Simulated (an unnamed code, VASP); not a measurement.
## One calculation of SrO, two programs

INCAR

```
SYSTEM = SrO
PREC = Accurate
ENCUT = 520
EDIFF = 1E-7
ISMEAR = -1
SIGMA = 0.05
LREAL = .FALSE.
LASPH = .TRUE.
NELM = 60
ALGO = Normal
ISIF = 2
LWAVE = .FALSE.
LCHARG = .TRUE.
GGA = PE
LELF = .TRUE.
LVHAR = .TRUE.
NBANDS = 15
```

KPOINTS

```
regular mesh
0
G
  9 9 9
  0 0 0
```

File POSCAR:

```
SrO
1.0
    0.0000000000      2.5663000000      2.5663000000
    2.5663000000      0.0000000000      2.5663000000
    2.5663000000      2.5663000000      0.0000000000
Sr O
1 1
Direct
    0.4980420000      0.4967900000      0.5061100000
    0.0223730000     -0.0020820000     -0.0049030000
```

File input.yaml:

```yaml
crystal:
  lattice:
    - [0.0, 2.5663, 2.5663]
    - [2.5663, 0.0, 2.5663]
    - [2.5663, 2.5663, 0.0]
  atoms:
    - { symbol: Sr, position: [0.498042, 0.49679, 0.50611] }
    - { symbol: O, position: [0.022373, -0.002082, -0.004903] }
hamiltonian:
  xc: pbe
  pseudopotentials: { kind: paw }
kpoints:
  mp_grid: { grid: [9, 9, 9] }
scf:
  occupations: { method: fermi_dirac, width: 0.05 }
output:
  forces: true
  stress: true
  eigenvalues: true
```

Change from the starting cell: atoms moved at random, drawn with an rms of 0.05 Å.

Alike in both runs: task single point; functional PBE; k mesh 9 × 9 × 9; occupations fermi-dirac, width 0.05 eV; no spin polarisation.

|  | VASP | unnamed code |
| --- | --- | --- |
| version | VASP 6.6.1 | unnamed code |
| potentials or method | VASP PAW PBE potentials, release 64 (Sr_sv, O) | unnamed-code PAW |
| plane-wave cutoff (eV) | 520 | 420 |
| valence electrons in the cell | 16 | 16 |

The unnamed code gave:

| Quantity | Value |
| --- | --- |
| gap on the k mesh at the Fermi level (eV) | 3.40 |
| least direct gap on the mesh (eV) | 3.47 |
| pressure (GPa) | 3.5 |
| largest component of the traceless stress (GPa) | 0.25 |
| rms of the force components (eV/Å) | 0.102 |

Task: What did VASP give for the same quantities?

Result: gap on the k mesh at the Fermi level (eV): 3.35; least direct gap on the mesh (eV): 3.43; pressure (GPa): 4.1; largest component of the traceless stress (GPa): 0.27; rms of the force components (eV/Å): 0.108.

Atom by atom the forces differ by 0.007 eV/Å (rms over components).

Caveats: an odd mesh through Γ misses points on the zone boundary, where band edges often lie (VASP); odd divisions of the mesh miss points on the zone boundary, where band edges often lie, so the gap on the mesh can be too wide (unnamed code); the pressure holds a Pulay correction of +0.4 GPa for the finite cutoff (unnamed code).

Time and hardware:

|  | VASP | unnamed code |
| --- | --- | --- |
| wall time | not given | 10 s |
| run on | 1 core | 1 thread |
| processor | Intel Xeon Platinum 8488C (Sapphire Rapids) | Intel Xeon at 2.3 GHz |
| launch command | `mpirun -np 1 vasp_std > vasp.out` | `dft run input.yaml --threads 1 --pin off --max-ram 3584MiB --backend cpu --events-out ev --progress --plain --runs-dir out` |

Each time is that of a single run on a shared host, so it is rough. A time includes anything else that the run computed. The unnamed code was a development build.
